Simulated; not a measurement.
# ZnNi: a fit and a missing row

ZnNi, Pm-3m, a = 2.842 Å. The structure is a COD entry; whether it is the stable form wasn't checked. The program: PBEsol, PAW, 420 eV, Γ-centred 14×14×14 mesh on 2 atoms, Gaussian smearing 0.10 eV; no spin polarisation. Symmetry fixes shape and atoms, so the cell is only scaled; pressure is positive in compression.

```
V (Å³/atom) P (GPa)
     10.096    29.96
     10.440    20.38
     10.785    12.37
     11.129     5.65
     11.473     0.01
     11.817        ?
     12.161    -8.69
     12.620   -12.99
```

Problem. Take V0 = 11.473 Å³/atom, count pressures from its P0 = 0.01 GPa, fit the third-order Birch–Murnaghan form to the other rows, and predict the missing pressure.

Solution. With the Eulerian strain f = ½[(V0/V)^(2/3) − 1] and y = (P − P0)/[3f(1 + 2f)^(5/2)], the form is the line y = B0 + 1.5 B0 (B0′ − 4) f. Rows (f, y): 0.04449, 181.3; 0.03246, 178.7; 0.02104, 176.6; 0.01025, 174.3; -0.01904, 167.8; -0.03077, 165.1. Means f = 0.009738, y = 173.97; Σ(Δf)² = 0.004321, ΣΔfΔy = 0.9290; the slope is their ratio. y = 171.9 + 215.0 f GPa, so B0 = 171.9 GPa and B0′ = 4 + 2 × (215.0)/(3 × 171.9) = 4.83. At V = 11.817, f = -0.00975, y = 169.80 and P = -4.72 GPa. The run gave -4.72 GPa, the same to the digits shown.

Spin polarisation was left out, and a magnetic state may lie lower.

Wall times with 2 atoms in the input, where recorded: PBEsol single point (7 runs), 3 to 4.4 s each on one thread of Arm Neoverse V1; PBEsol cell relaxation, 6.1 s on one thread of Arm Neoverse V2. This isn't a like-for-like benchmark. The hosts were shared with other jobs. The program was a development build.
